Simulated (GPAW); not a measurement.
Runs of GPAW 26.7.0 on YSb. It takes space group Fm-3m (No. 225, cubic). The conventional cell has a = 6.190 Å, b = 6.190 Å, c = 6.190 Å, α = 90.00°, β = 90.00°, γ = 90.00°. Sb (site symmetry m-3m) is surrounded by 6 Y at 3.10 Å. Y (site symmetry m-3m) has 6 Sb at 3.10 Å as nearest neighbours. 

| task | level | potentials or basis | cell | k mesh | cutoff (eV) | smearing | hybrids on these orbitals | eigensolver | optimizer | fmax | max steps | grid spacing | gap on the mesh (eV) | pressure (GPa) | relaxed volume (Å³/atom) |
| --- | --- | --- | --- | --- | --- | --- | --- | --- | --- | --- | --- | --- | --- | --- | --- |
| one-shot levels on a semilocal density | LDA | the program's PAW data sets (release 1.2.1) made for this functional, pw | as given | 5 × 5 × 5 | 500 | fermi-dirac 0.05 eV | ["HSE06", "YS-PBE0", "EXX"] | - | - | - | - | - | none | (a) | - |
| relaxation of cell and atoms | BLYP+D3(BJ) | PAW data sets generated in the run's folder for this functional, pw | relaxed | 8 × 8 × 8 | 600 | fermi-dirac 0.05 eV | - | davidson | LBFGS | 0.01 eV/Å | 60 | - | none | 0.0 | 28.46 |
| relaxation of cell and atoms | revPBE+D4 | the program's PAW data sets (release 1.2.1) made for this functional, pw | relaxed | 8 × 8 × 8 | 600 | fermi-dirac 0.05 eV | - | - | FIRE | 0.01 eV/Å | 60 | - | none | 0.0 | 28.80 |
| relaxation of cell and atoms | revPBE+D3(BJ) | the program's PAW data sets (release 1.2.1) made for this functional, pw | relaxed | 8 × 8 × 8 | 600 | fermi-dirac 0.05 eV | - | - | LBFGS | 0.02 eV/Å | 60 | - | none | 0.0 | 28.27 |
| single point | LDA | the program's PAW data sets (release 1.2.1) made for this functional, pw | as given | 8 × 8 × 8 | 600 | gaussian 0.1 eV | - | - | - | - | - | - | none | -4.1 | - |
| phonons | LDA | the program's PAW data sets (release 1.2.1) made for this functional, fd | atoms relaxed | 8 × 8 × 8 | - | fermi-dirac 0.05 eV | - | - | - | - | - | 0.16 Å | none | - | - |
| relaxation of cell and atoms | PBEsol+D3(BJ) | PAW data sets generated in the run's folder for this functional, pw | relaxed to 1 GPa | 8 × 8 × 8 | 600 | fermi-dirac 0.05 eV | - | - | FIRE | 0.02 eV/Å | 60 | - | none | 0.9 | - |
| relaxation of cell and atoms | PBEsol+D4 | PAW data sets generated in the run's folder for this functional, pw | relaxed | 8 × 8 × 8 | 600 | fermi-dirac 0.05 eV | - | - | BFGS | 0.02 eV/Å | 40 | - | none | 0.0 | 27.99 |
| relaxation of cell and atoms | RPBE+D3(BJ) | the program's PAW data sets (release 1.2.1) made for this functional, pw | relaxed to 20 GPa | 8 × 8 × 8 | 600 | fermi-dirac 0.05 eV | - | - | LBFGS | 0.02 eV/Å | 100 | - | none | 20.0 | - |
| band structure | LDA | JTH PAW 2.0, LDA, pw | as given | 6 × 6 × 6 | 600 | fermi-dirac 0.05 eV | - | - | - | - | - | - | - | (b) | - |
| single point | LDA | the program's PAW data sets (release 1.2.1) made for this functional, pw | as given | 8 × 8 × 8 | 600 | gaussian 0.01 eV | - | - | - | - | - | - | none | -4.1 | - |

Alike in all rows: no spin polarisation.

Question: Estimate the missing entries.

Answer: (a) -4.4; (b) -3.9.

Caveats: the real-space grid changes only in steps as the cell moves (some runs); pairwise dispersion overbinds metals, which lowers pressure and volume (some runs); the cutoff is short for stress and forces, so pressures can be off by a GPa or more (some runs); one-shot exact exchange on a metal's smeared states is rough (some runs); the real-space grid adds noise to forces (some runs); the volume moved by over 15 % at a fixed basis, so the end points are rough (some runs); the program truncates these outside data sets (some runs).

A k mesh can miss the band edges, and the runs leave out spin-orbit coupling on Sb, Y.

A gap of «none» marks a metal or a gap under the smearing width.

Runs at the PBE level aren't shown here.

Cost: 11 timed runs behind this needed 22 s to 20 min of wall time each (median 88 s), on one thread of Arm Neoverse V1 or Arm Neoverse V2. For example: LDA single point (2 runs, 2 atoms), 22 s each; revPBE+D3(BJ) cell relaxation (2 atoms), 81 s; BLYP+D3(BJ) cell relaxation (2 atoms), 82 s; PBEsol+D4 cell relaxation (2 atoms), 2.2 min; PBEsol+D3(BJ) cell relaxation (2 atoms), 4.4 min; LDA phonon run, 13 min. Each time covers all that its run computed. The hosts were shared, so the times are rough.
